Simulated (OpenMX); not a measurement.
# HfC (Fm-3m) in OpenMX: notebook

One crystal, HfC, is run at these levels: PBE; tasks: single point.

Everything below comes from runs of OpenMX 3.8.5. Logs are shortened: lines on timing, memory, paths and dates and some standing lists are left out, and cuts for length are marked.

### Step 1. Starting point

Symmetry: Fm-3m, No. 225, cubic system. The conventional cell has a = 4.650 Å, b = 4.650 Å, c = 4.650 Å, α = 90.00°, β = 90.00°, γ = 90.00°. Hf (site symmetry m-3m) has 6 C at 2.33 Å as nearest neighbours. C (site symmetry m-3m) has 6 Hf at 2.33 Å as nearest neighbours.

### Step 2. Single point, PBE

HfC.dat reads:

```
System.CurrrentDirectory             ./
System.Name                          HfC
DATA.PATH                            ./DFT_DATA13
level.of.stdout                      1
level.of.fileout                     0
Species.Number                       2
<Definition.of.Atomic.Species
  Hf  Hf7.0-s3p2d2           Hf_PBE13
  C   C6.0-s2p2              C_PBE13
Definition.of.Atomic.Species>

Atoms.Number                         2
Atoms.SpeciesAndCoordinates.Unit     FRAC
<Atoms.SpeciesAndCoordinates
    1  Hf    0.5000000000    0.5000000000    0.5000000000   6.000  6.000
    2  C     0.0000000000    0.0000000000    0.0000000000   2.000  2.000
Atoms.SpeciesAndCoordinates>

Atoms.UnitVectors.Unit               Ang
<Atoms.UnitVectors
     0.0000000000    2.3250000000    2.3250000000
     2.3250000000    0.0000000000    2.3250000000
     2.3250000000    2.3250000000    0.0000000000
Atoms.UnitVectors>

scf.XcType                           GGA-PBE
scf.SpinPolarization                 off
scf.ElectronicTemperature            580.226
scf.energycutoff                     560.0
scf.maxIter                          100
scf.EigenvalueSolver                 band
scf.Kgrid                            7 7 7
scf.Mixing.Type                      rmm-diisk
scf.Init.Mixing.Weight               0.05
scf.Min.Mixing.Weight                0.001
scf.Max.Mixing.Weight                0.3
scf.Mixing.History                   25
scf.Mixing.StartPulay                8
scf.criterion                        1.0e-8
scf.stress.tensor                    on
MD.Type                              nomd
```

Potentials or basis: OpenMX 2013 PBE set, Hf7.0-s3p2d2, C6.0-s2p2, grid cutoff 560 Ry.

Run with:

```
$ openmx HfC.dat -nt 1 > HfC.std
```

HfC.out:

```text
Required cutoff energy (Ryd) for 3D-grids = 560.0000
      Used cutoff energy (Ryd) for 3D-grids = 613.5323, 613.5323, 613.5323
  Num. of grids of a-, b-, and c-axes = 40, 40, 40

  Num.Grid1.    40
  Num.Grid2.    40
  Num.Grid3.    40

  Cell_Volume =    169.627153647687 (Bohr^3)
  GridVol     =      0.002650424276 (Bohr^3)
  Cell vectors (bohr) of the grid cell (gtv)
    gtv_a =  0.000000000000,  0.109840323086,  0.109840323086
    gtv_b =  0.109840323086,  0.000000000000,  0.109840323086
    gtv_c =  0.109840323086,  0.109840323086,  0.000000000000
    |gtv_a| =  0.155337674604
    |gtv_b| =  0.155337674604
    |gtv_c| =  0.155337674604

***********************************************************

***********************************************************
                  SCF history at MD= 1
***********************************************************

   SCF=   1  NormRD=  1.000000000000  Uele= -15.298710691394
   SCF=   2  NormRD=  1.640113411345  Uele= -15.312731054448
   SCF=   3  NormRD=  1.603740153519  Uele= -15.316389164864
   SCF=   4  NormRD=  0.882389640023  Uele= -15.398514246526
   SCF=   5  NormRD=  0.596448157205  Uele= -15.464920868094
   SCF=   6  NormRD=  0.411078568623  Uele= -15.506874323245
   SCF=   7  NormRD=  0.284506021146  Uele= -15.532674251317
   SCF=   8  NormRD=  0.197388254116  Uele= -15.548450593488
   SCF=   9  NormRD=  0.008274559942  Uele= -15.576380604788
   SCF=  10  NormRD=  0.000572815210  Uele= -15.572439187499
   SCF=  11  NormRD=  0.000425053646  Uele= -15.572442603344
   SCF=  12  NormRD=  0.000037630066  Uele= -15.572481780295
   SCF=  13  NormRD=  0.000000332638  Uele= -15.572470810669
   SCF=  14  NormRD=  0.000000036662  Uele= -15.572470938291
   SCF=  15  NormRD=  0.000000011080  Uele= -15.572470947281

***********************************************************
        Total energy (Hartree) at MD = 1
***********************************************************

  Uele.        -15.572470947281

  Ukin.         18.947109203925
  UH0.        -856.710548941391
  UH1.           0.022475660315
  Una.         -20.938623841909
  Unl.          -2.000224119883
  Uxc0.         -6.848265941588
  Uxc1.         -6.848265941588
  Ucore.       814.697053320918
  Uhub.          0.000000000000
  Ucs.           0.000000000000
  Uzs.           0.000000000000
  Uzo.           0.000000000000
  Uef.           0.000000000000
  UvdW           0.000000000000
[... 79 lines left out ...]

    1   -2.44835838504727  -2.44835838504727
    2   -1.28160854646951  -1.28160854646951
    3   -1.28158106083456  -1.28158106083456
    4   -1.28158103452708  -1.28158103452708
    5   -0.65248238870082  -0.65248238870082
    6   -0.15680160283711  -0.15680160283711
    7   -0.15669304671770  -0.15669304671770
    8   -0.15669302317865  -0.15669302317865
    9   -0.14766721659968  -0.14766721659968
   10   -0.14721665162792  -0.14721665162792
   11   -0.14721663021816  -0.14721663021816
   12   -0.07136216848886  -0.07136216848886
   13   -0.07136215608232  -0.07136215608232
   14    0.07799629368515   0.07799629368515
   15    0.97123682931468   0.97123682931468
   [... 12 higher levels ...]

***********************************************************
                   Mulliken populations
***********************************************************

  Total spin moment (muB)   0.000000000

                    Up spin      Down spin     Sum           Diff
      1   Hf      5.880550802  5.880550802  11.761101604   0.000000000
      2    C      2.119449198  2.119449198   4.238898396   0.000000000

 Sum of MulP: up   =     8.00000 down          =     8.00000
              total=    16.00000 ideal(neutral)=    16.00000

  Decomposed Mulliken populations

    1   Hf          Up spin      Down spin     Sum           Diff
            multiple
  s           0    1.000696194  1.000696194   2.001392389   0.000000000
   sum over m      1.000696194  1.000696194   2.001392389   0.000000000
  s           1    0.274964667  0.274964667   0.549929335   0.000000000
   sum over m      0.274964667  0.274964667   0.549929335   0.000000000
  s           2    0.023354273  0.023354273   0.046708546   0.000000000
   sum over m      0.023354273  0.023354273   0.046708546   0.000000000
   sum over m+mul  1.299015134  1.299015134   2.598030269   0.000000000
  px          0    1.004189259  1.004189259   2.008378518   0.000000000
  py          0    1.004189261  1.004189261   2.008378522   0.000000000
  pz          0    1.004189271  1.004189271   2.008378542   0.000000000
   sum over m      3.012567791  3.012567791   6.025135581   0.000000000
  px          1    0.104077889  0.104077889   0.208155778   0.000000000
  py          1    0.104077516  0.104077516   0.208155031   0.000000000
  pz          1    0.104077462  0.104077462   0.208154924   0.000000000
   sum over m      0.312232867  0.312232867   0.624465733   0.000000000
   sum over m+mul  3.324800657  3.324800657   6.649601315   0.000000000
  d3z^2-r^2   0    0.317965309  0.317965309   0.635930618   0.000000000
  dx^2-y^2    0    0.317965565  0.317965565   0.635931131   0.000000000
  dxy         0    0.201489489  0.201489489   0.402978977   0.000000000
  dxz         0    0.201489763  0.201489763   0.402979525   0.000000000
  dyz         0    0.201490358  0.201490358   0.402980716   0.000000000
   sum over m      1.240400484  1.240400484   2.480800967   0.000000000
  d3z^2-r^2   1    0.017586506  0.017586506   0.035173012   0.000000000
  dx^2-y^2    1    0.017586534  0.017586534   0.035173068   0.000000000
  dxy         1   -0.006279503 -0.006279503  -0.012559007   0.000000000
  dxz         1   -0.006279493 -0.006279493  -0.012558985   0.000000000
  dyz         1   -0.006279517 -0.006279517  -0.012559034   0.000000000
   sum over m      0.016334527  0.016334527   0.032669054   0.000000000
   sum over m+mul  1.256735010  1.256735010   2.513470021   0.000000000

    2    C          Up spin      Down spin     Sum           Diff
            multiple
  s           0    0.626987728  0.626987728   1.253975456   0.000000000
   sum over m      0.626987728  0.626987728   1.253975456   0.000000000
  s           1   -0.004803926 -0.004803926  -0.009607853   0.000000000
   sum over m     -0.004803926 -0.004803926  -0.009607853   0.000000000
   sum over m+mul  0.622183802  0.622183802   1.244367604   0.000000000
  px          0    0.512182330  0.512182330   1.024364661   0.000000000
  py          0    0.512182362  0.512182362   1.024364724   0.000000000
  pz          0    0.512182349  0.512182349   1.024364698   0.000000000
   sum over m      1.536547041  1.536547041   3.073094083   0.000000000
  px          1   -0.013093923 -0.013093923  -0.026187846   0.000000000
  py          1   -0.013093870 -0.013093870  -0.026187739   0.000000000
  pz          1   -0.013093853 -0.013093853  -0.026187705   0.000000000
   sum over m     -0.039281645 -0.039281645  -0.078563290   0.000000000
   sum over m+mul  1.497265396  1.497265396   2.994530792   0.000000000

***********************************************************
       xyz-coordinates (Ang) and forces (Hartree/Bohr)
***********************************************************

<coordinates.forces
  2
    1    Hf     2.32500   2.32500   2.32500   0.000000000186  0.000000000000 -0.000000000000
    2     C     0.00000   0.00000   0.00000  -0.000000000186 -0.000000000000 -0.000000000000
coordinates.forces>

***********************************************************
       Fractional coordinates of the final structure
***********************************************************

     1     Hf     0.50000000000000   0.50000000000000   0.50000000000000
     2      C     0.00000000000000   0.00000000000000   0.00000000000000
```

HfC.std:

```text
*******************************************************
 Welcome to OpenMX   Ver. 3.8.5
 Copyright (C), 2002-2014, T. Ozaki
 OpenMX comes with ABSOLUTELY NO WARRANTY.
 This is free software, and you are welcome to
 redistribute it under the constitution of the GNU-GPL.
*******************************************************
[... 216 lines left out ...]
  Uzs   =       0.000000000000
  Uzo   =       0.000000000000
  Uef   =       0.000000000000
  UvdW  =       0.000000000000
  Utot  =     -59.679290601201

*******************************************************
             MD or geometry opt. at MD = 1
*******************************************************

outputting data on grids to files...

The calculation was normally finished.
```

Wall time 2.7 min (1 thread of Intel Xeon Platinum 8488C (Sapphire Rapids), shared host); peak memory 0.92 GiB.

What came out:

```
Free energy            : -1623.9609 eV
Pressure               : 0.4 GPa
Band gap on the k mesh : none (metal or under the smearing width)
Mulliken charges       : Hf +0.24; C -0.24 e
```

Caveat: Mulliken charges move with the basis; the basis of atomic orbitals isn't converged, which shifts pressures, moduli and gaps.

### Step 3. Single point, PBE (atom 1 moved by [0.0, 0.0354, 0.0354] A)

Changes to HfC.dat since step 2:

```diff
@@ -14,3 +14,3 @@
 <Atoms.SpeciesAndCoordinates
-    1  Hf    0.5000000000    0.5000000000    0.5000000000   6.000  6.000
+    1  Hf    0.5152065974    0.5000000000    0.5000000000   6.000  6.000
     2  C     0.0000000000    0.0000000000    0.0000000000   2.000  2.000
@@ -39,3 +39,3 @@
 scf.criterion                        1.0e-8
-scf.stress.tensor                    on
 MD.Type                              nomd
+scf.fixed.grid                       0.000000000000 0.000000000000 0.000000000000
```

Potentials or basis: OpenMX 2013 PBE set, Hf7.0-s3p2d2, C6.0-s2p2, grid cutoff 560 Ry.

Run with:

```
$ openmx HfC.dat -nt 1 > HfC.std
```

Run time: 1.8 min. Hardware: 1 thread of Intel Xeon Platinum 8488C (Sapphire Rapids), shared host; peak memory 0.9 GiB.

Results (log left out):

```
Free energy            : -1623.9505 eV
Largest force          : 0.405 eV/Å
Band gap on the k mesh : none (metal or under the smearing width)
Mulliken charges       : Hf +0.24; C -0.24 e
```

Forces on the atoms (eV/Å):
```
Hf   0.001 -0.286 -0.286
C   -0.001  0.286  0.286
```

Levels at points of the mesh, in eV from the Fermi level:
```csv
k point,band 5,band 6,band 7,band 8,band 9,band 10,band 11,band 12
"(0.00, 0.00, 0.00)",-12.27,0.98,0.99,1.16,1.48,1.70,1.71,3.57
```

Caveat: Mulliken charges move with the basis; the basis of atomic orbitals isn't converged, which shifts pressures, moduli and gaps. The run has no spin-orbit coupling, so splittings on Hf are missing.
